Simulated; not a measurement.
## Computed properties of Ba2PdO3 (Immm)

All numbers come from a plane-wave code. Calculated for a static, non-magnetic cell.

The cell is Ba2PdO3 (started from an entry of an open crystallographic database); cell and atoms were relaxed with r2SCAN. The symmetry is Immm (No. 71, orthorhombic); a = 3.848 Å, b = 4.101 Å, c = 13.308 Å in the conventional setting, 17.51 Å³ an atom. Around Ba lie 7 O at 2.66–2.81 Å; around Pd lie 4 O at 2.05–2.06 Å; around O lie 2 Pd at 2.05 Å and 4 Ba at 2.73 Å; around O lie 1 Pd at 2.06 Å and 5 Ba at 2.66–2.81 Å.

Relaxed lattice by functional, symmetry kept:

| functional | k mesh | a (Å) | b (Å) | c (Å) | volume (Å³/atom) |
| --- | --- | --- | --- | --- | --- |
| PBE | 8×8×8 | 3.874 | 4.134 | 13.369 | 17.84 |
| r2SCAN | 8×8×8 | 3.848 | 4.101 | 13.308 | 17.51 |
| PBEsol | 8×8×8 | 3.811 | 4.065 | 13.151 | 16.98 |
| LDA | 8×8×8 | 3.773 | 4.020 | 13.016 | 16.45 |

Gaps on the r2SCAN cell, each the least over its mesh and the special points:
```tsv
level	k mesh	gap (eV)	kind	edges	least direct gap (eV)
LDA	10×10×10	none (overlap 0.17)	–	–	–
PBE	10×10×10	none (overlap 0.07)	–	–	–
PBE+SOC	10×10×10	none (overlap 0.05)	–	–	–
r2SCAN	10×10×10	0.29	indirect	T → X	0.81
HSE06	6×6×6	1.68	indirect	T → X	2.13
```
All runs use a smearing of 0.02 eV.
Wave cutoffs: 420 eV, 500 eV (r2SCAN).
Points off the special ones are mesh points or PBE's searched band edges, reused at the other levels.

HSE06 gives an indirect gap of 1.68 eV, from T to X; the least direct gap is 2.13 eV at X. With PBE+SOC the bands overlap by 0.05 eV (counted from 1, band 56 peaks at T and band 57 bottoms out at X): no gap.

The levels disagree on the kind of gap: indirect with r2SCAN, HSE06; no gap with LDA, PBE, PBE+SOC.

Only the levels marked +SOC include spin-orbit coupling.

Where bands overlap the cell is a metal at that level, and these k meshes limit energies, forces and stress. Overlaps of a few tenths of an eV in semilocal functionals can be an artefact that a hybrid or GW lifts.

Timing: 9 timed runs behind this (inputs of 6 atoms) took 21 s to 2.8 min of wall time each (median 75 s), on 2 threads of AMD EPYC 7R13 (Zen 3), plus one NVIDIA H100 GPU for 2 of the runs. Of these: LDA single point, 21 s on 2 threads; PBE band structure, 26 s on 2 threads; LDA relaxation, 75 s on 2 threads; PBEsol relaxation, 89 s on 2 threads; r2SCAN relaxation, 1.8 min on 2 threads; HSE06 single point, 2.8 min on one NVIDIA H100 GPU, with 2 threads. This isn't a like-for-like benchmark. The hosts were shared with other jobs. The program was a development build.
